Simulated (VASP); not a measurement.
SiC (Moissanite 3C):

```
Si C
1.0
     0.00000    2.17900    2.17900
     2.17900    0.00000    2.17900
     2.17900    2.17900    0.00000
Si C
1 1
Direct
  0.00000 0.00000 0.00000
  0.75000 0.75000 0.75000
```

- Program: VASP 6.6.1
- Task: relaxation of cell and atoms
- Functional: BLYP
- Potentials or basis: VASP PAW PBE potentials, release 64 (Si, C)
- Cutoff: 600 eV
- k mesh: 10 × 10 × 10
- Occupations: fermi-dirac, width 0.05 eV
- Spin: no spin polarisation

At the start: pressure 8.3 GPa; volume 10.35 Å³/atom.

Where does the relaxation end?

Over 3 steps the energy falls by 10.3 meV/atom and the volume is 10.76 Å³/atom (+4.0 %); space group F-43m (No. 216, to 0.05 Å).

Step by step:
```
step  energy change (eV)  largest force (eV/Å)  pressure (GPa)  volume (Å³)
   1              0.0000                0.0000            8.29        20.69
   2             -0.0027                0.0000           -6.79        22.34
   3             -0.0206                0.0000           -0.03        21.52
```

Final structure:
```cif
data_structure
_symmetry_space_group_name_H-M 'P 1'
_symmetry_Int_Tables_number 1
_cell_length_a 3.1222
_cell_length_b 3.1222
_cell_length_c 3.1222
_cell_angle_alpha 60.000
_cell_angle_beta 60.000
_cell_angle_gamma 60.000
_cell_volume 21.52
loop_
_atom_site_label
_atom_site_type_symbol
_atom_site_fract_x
_atom_site_fract_y
_atom_site_fract_z
_atom_site_occupancy
Si1 Si 0.00000 0.00000 0.00000 1
C1 C 0.75000 0.75000 0.75000 1
```

Caveat: the PAW data sets were made with another functional, which shifts forces and pressure a little.

The BLYP cell relaxation behind this (2 atoms in its input) took 33 s on one MPI rank of Intel Xeon Platinum 8375C (Ice Lake). Command: `mpirun -np 1 vasp_std > vasp.out`. The host was shared with other jobs.
